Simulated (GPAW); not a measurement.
# MgTe (F-43m) in GPAW: a series of runs

The runs below take MgTe through equation of state, band structure, with LDA, PBE, PBEsol.

All numbers are computed with GPAW 26.7.0; they aren't measurements. Logs are shortened: lines on timing, memory, paths and dates and some standing lists are left out, and cuts for length are marked. The log counts tension as positive stress, the text compression.

**1. Starting point**

It takes space group F-43m (No. 216, cubic). The conventional cell has a = 6.464 Å, b = 6.464 Å, c = 6.464 Å, α = 90.00°, β = 90.00°, γ = 90.00°. Around Te (site symmetry -43m) lie 4 Mg at 2.80 Å. Mg (site symmetry -43m) is surrounded by 4 Te at 2.80 Å.

The cell comes from a database or a generator and needn't be the stable form of this composition.

**2. Equation of state, LDA**

run.py

```python
from ase import Atoms
from ase.eos import EquationOfState
from ase.io import Trajectory
from ase.units import GPa
from gpaw import GPAW, PW

atoms = Atoms(['Te', 'Mg'],
              cell=[[0.0, 3.2319988239, 3.2319988239],
                    [3.2319988239, 0.0, 3.2319988239],
                    [3.2319988239, 3.2319988239, 0.0]],
              scaled_positions=[[0.25, 0.25, 0.25],
                                [0.0, 0.0, 0.0]],
              pbc=True)

traj = Trajectory('eos.traj', 'w')
volumes, energies = [], []
for x in [0.94, 0.96, 0.98, 1.0, 1.02, 1.04, 1.06]:
    a = atoms.copy()
    a.set_cell(atoms.cell * x**(1 / 3), scale_atoms=True)
    calc = GPAW(mode=PW(800),
                xc='LDA',
                kpts={'size': (7, 7, 7), 'gamma': True},
                occupations={'name': 'fermi-dirac', 'width': 0.05},
                nbands=16,
                convergence={'density': 1e-05, 'energy': 1e-05},
                maxiter=150,
                txt=f'eos-{x:.2f}.txt')
    a.calc = calc
    energies.append(a.get_potential_energy(force_consistent=True))
    volumes.append(a.get_volume())
    p = -a.get_stress()[:3].mean() / GPa
    calc.write(f'eos-{x:.2f}.gpw')
    traj.write(a)
    print(f'{x:.2f} {volumes[-1]:10.4f} A^3 {energies[-1]:14.6f} eV {p:9.3f} GPa', flush=True)

v0, e0, B = EquationOfState(volumes, energies, eos='birchmurnaghan').fit()
print(f'V0 = {v0:.4f} A^3, E0 = {e0:.6f} eV, B0 = {B / GPa:.2f} GPa')
```

Potentials or basis: the program's PAW data sets (release 1.2.1) made for this functional, pw.

On the command line:

```sh
$ OMP_NUM_THREADS=1 python run.py
```

Log:

```text
__  _  _
 | _ |_)|_||  |
 |__||  | ||/\| - 26.7.0

Input parameters:
  mode=PW(ecut=800.0),
  convergence={'density': 1e-05, 'energy': 1e-05},
  kpts=MonkhorstPack(size=(7, 7, 7), gamma=True),
  maxiter=150,
  nbands=16,
  occupations=Occupations(name='fermi-dirac', width=0.05),
  xc=XC(name='LDA')

Diagonalizing LCAO Hamiltonian
Converting LCAO to pw mode

            Te

       Mg

Atoms  # Å, Bohr magnetons
|   | symbol |        x |        y |        z |    initial magnetic moments |
|---|--------|----------|----------|----------|-----------------------------|
| 0 |     Te | 1.583011 | 1.583011 | 1.583011 | ( 0.0000,  0.0000,  0.0000) |
| 1 |     Mg | 0.000000 | 0.000000 | 0.000000 | ( 0.0000,  0.0000,  0.0000) |

Unit cell  # Å
| periodic |        x |        y |        z |  lengths |    angles |
|----------|----------|----------|----------|----------|-----------|
|      yes | 0.000000 | 3.166021 | 3.166021 | 4.477430 | 60.000000 |
|      yes | 3.166021 | 0.000000 | 3.166021 | 4.477430 | 60.000000 |
|      yes | 3.166021 | 3.166021 | 0.000000 | 4.477430 | 60.000000 |

Number of symmetries: 24
Symmetry operations  # r_c * U_cc + t_c -> r_c
|    | kind |            matrix            |
|----|------|------------------------------|
|  0 |  E   |  1, 0, 0,  0, 1, 0,  0, 0, 1 |
|  1 |  σ   |  1, 0, 0,  0, 0, 1,  0, 1, 0 |
|  2 |  σ   |  1, 0,-1,  0, 1,-1,  0, 0,-1 |
|  3 |  C3  |  1, 0,-1,  0, 0,-1,  0, 1,-1 |
|  4 |  C3  |  1,-1, 0,  0,-1, 1,  0,-1, 0 |
|  5 |  σ   |  1,-1, 0,  0,-1, 0,  0,-1, 1 |
|  6 |  σ   |  0, 1, 0,  1, 0, 0,  0, 0, 1 |
|  7 |  C3  |  0, 1, 0,  0, 0, 1,  1, 0, 0 |
|  8 |  C2  |  0, 1,-1,  1, 0,-1,  0, 0,-1 |
|  9 |  S4  |  0, 1,-1,  0, 0,-1,  1, 0,-1 |
| 10 |  C3  |  0, 0, 1,  1, 0, 0,  0, 1, 0 |
| 11 |  σ   |  0, 0, 1,  0, 1, 0,  1, 0, 0 |
| 12 |  S4  |  0, 0,-1,  1, 0,-1,  0, 1,-1 |
| 13 |  C3  |  0, 0,-1,  0, 1,-1,  1, 0,-1 |
| 14 |  S4  |  0,-1, 1,  1,-1, 0,  0,-1, 0 |
| 15 |  C2  |  0,-1, 1,  0,-1, 0,  1,-1, 0 |
| 16 |  C3  |  0,-1, 0,  1,-1, 0,  0,-1, 1 |
| 17 |  S4  |  0,-1, 0,  0,-1, 1,  1,-1, 0 |
| 18 |  S4  | -1, 1, 0, -1, 0, 1, -1, 0, 0 |
| 19 |  C3  | -1, 1, 0, -1, 0, 0, -1, 0, 1 |
| 20 |  C3  | -1, 0, 1, -1, 1, 0, -1, 0, 0 |
| 21 |  S4  | -1, 0, 1, -1, 0, 0, -1, 1, 0 |
| 22 |  σ   | -1, 0, 0, -1, 1, 0, -1, 0, 1 |
| 23 |  C2  | -1, 0, 0, -1, 0, 1, -1, 1, 0 |

BZ-sampling:
  Number of BZ points: 343
  Number of IBZ points: 20

  Monkhorst-Pack size: [7, 7, 7]
  Monkhorst-Pack shift: [0, 0, 0]

K-points  # in reciprocal-cell coordinates
|     |                                coordinates |     weight |
|-----|--------------------------------------------|------------|
|   0 | (  0.00000000,   0.00000000,   0.00000000) | 0.00291545 |
|   1 | (  0.14285714,   0.14285714,   0.00000000) | 0.01749271 |
|   2 | (  0.14285714,   0.14285714,   0.14285714) | 0.02332362 |
|   3 | (  0.28571429,   0.14285714,   0.14285714) | 0.03498542 |
|   4 | (  0.28571429,   0.28571429,   0.00000000) | 0.01749271 |
|   5 | (  0.28571429,   0.28571429,   0.14285714) | 0.06997085 |
|   6 | (  0.28571429,   0.28571429,   0.28571429) | 0.02332362 |
|   7 | (  0.42857143,  -0.28571429,  -0.28571429) | 0.03498542 |
|   8 | (  0.42857143,   0.28571429,  -0.42857143) | 0.13994169 |
|   9 | (  0.42857143,   0.28571429,  -0.28571429) | 0.06997085 |
| ... |                                            |            |
|  19 | (  0.42857143,   0.42857143,   0.42857143) | 0.02332362 |

Plane wave coefficients: 3287
Cutoff: 800.0 eV

Spin-components: 1 (collinear spins)
Bands:           16
Projectors:      10
Spin-degeneracy: 2
Datatype:        complex128

Parallelization:
  kpt:    1
  domain: 1
  band:   1

Density:
  Valence electrons: 16.0
  Components: 1
  Grid points: [30 30 30]
  Charge: 0.0  # |e|

Potential:
  Grid points: [30 30 30]

species:
  Te:
    name:    Tellurium
    Z:       52.0
    valence: 6
    core:    46
    charge:  0.0  # [|e|]
    compensation charges:
      type: gauss
      rc: 0.36  # [Å]
      lmax: 2
    cutoffs:
      filter: 2.09  # [Å]
      core: 3.17  # [Å]
    projectors
    | kind |    occ | energy [eV] | rcut [Å] |
    |------|--------|-------------|----------|
    |   5s |  2.000 |     -15.337 |    1.180 |
    |   5p |  4.000 |      -6.113 |    1.196 |
    |    s |        |      11.875 |    1.180 |
    |    p |        |      21.098 |    1.196 |
    |    d |        |       0.000 |    1.238 |

    Using partial waves for Te as LCAO basis

  Mg:
    name:    Magnesium
    Z:       12.0
    valence: 10
    core:    2
    charge:  0.0  # [|e|]
    compensation charges:
      type: gauss
      rc: 0.33  # [Å]
      lmax: 2
    cutoffs:
      filter: 1.86  # [Å]
      core: 0.54  # [Å]
    projectors
    | kind |    occ | energy [eV] | rcut [Å] |
    |------|--------|-------------|----------|
    |   2s |  2.000 |     -79.291 |    1.090 |
    |   3s |  2.000 |      -4.782 |    1.090 |
    |   2p |  6.000 |     -46.725 |    1.085 |
    |   3p |  0.000 |      -1.374 |    1.085 |
    |    d |        |       0.000 |    1.037 |

    Using partial waves for Mg as LCAO basis

Reference energy: -190064.726160  # eV

eigensolver:
  PPCG
  Converge bands: occupied
  niter=2

density mixing:
  MSR1-Mixer
  Pratt-step length: 0.05
  Maximum mixing coefficient: 0.75
  Old densities: 10
  SVD Regularization: 0.005
  Good broyden scale: 1.0
  Trust region scale: 1.0
  Backstep threshold: 4.0
  History deletion threshold: 6.0
  Fourier metric: weight=20.0, sigma=0.015

occupation numbers:
  Fermi-Dirac:
    width: 0.0500  # eV

poisson solver:
  ecut: 6400.0  # eV

xc functional:
  name: None

convergence criteria:
[... 6 lines left out ...]
|iter     | |      energy | eigst |  dens |
|---------|-|-------------|-------|-------|
|iter:   1| |   -7.638850 | +0.06 |       |
|iter:   2| |   -7.610373 | -1.89 | -1.18 |
|iter:   3| |   -7.464127 | -2.05 | -1.22 |
|iter:   4| |   -7.463829 | -3.39 | -1.84 |
|iter:   5| |   -7.463923 | -4.37 | -2.37 |
|iter:   6| |   -7.463930c| -5.93 | -3.26 |
|iter:   7| |   -7.463930c| -7.20 | -3.85 |
|iter:   8| |   -7.463930c| -7.85c| -4.83 |
|iter:   9| |   -7.463930c| -8.51c| -5.51c|

Converged in 9 steps
Energy contributions relative to reference atoms: (reference = -190064.726160)

Energy contributions:
  Kinetic:          14.253344
  Coulomb:         -12.964666
  Zero:              0.107966
  External:          0.000000
  Xc:               -8.860575
  Entropy:          -0.000000
  Spinorbit:         0.000000
  ----------------------------
  Free energy:      -7.463930
  Extrapolated:     -7.463930

dipole moment: (-13.655940, -13.655940, -13.655940)  # |e|*Ang

Fermi level: 3.288
Eigenvalues  # (at kpt = [0.000, 0.000, 0.000])
| band index |      eig [eV] | occ [0-2] |
|------------|---------------|-----------|
|          0 |       -72.108 |     2.000 |
|          1 |       -39.555 |     2.000 |
|          2 |       -39.555 |     2.000 |
|          3 |       -39.555 |     2.000 |
|          4 |        -8.187 |     2.000 |
|          5 |         2.280 |     2.000 |
[... 8 lines left out ...]
|         14 |        11.052 |     0.000 |
|         15 |        12.662 |     0.000 |

Gap: 2.474 eV
Transition (v -> c):
  (s=0, k=0, n=7, [0.00, 0.00, 0.00]) -> (s=0, k=0, n=8, [0.00, 0.00, 0.00])
No difference between direct/indirect transitions

Stress tensor  # eV/Ang^3
|         x |         y |         z |
|-----------|-----------|-----------|
| -0.004128 |  0.000000 |  0.000000 |
|  0.000000 | -0.004128 |  0.000000 |
|  0.000000 |  0.000000 | -0.004128 |

# Writing to eos-0.94.gpw (mode='')
```

It took 1.7 min on 1 thread of Arm Neoverse V2, shared host; peak memory 0.33 GiB.

What came out:

* Equilibrium volume: 32.26 Å³/atom
* Bulk modulus: 39 GPa
* Pressure derivative of the bulk modulus: 4.2

Energy against volume, from the lowest point:
```csv
volume (Å³/atom),energy (meV/atom)
31.735,0.99
32.410,0.00
33.086,2.37
33.761,7.75
34.436,15.83
35.111,26.34
35.787,39.02
```

The run has no spin-orbit coupling, so splittings on Te are missing.

(Part 1 of 2 ends here.)
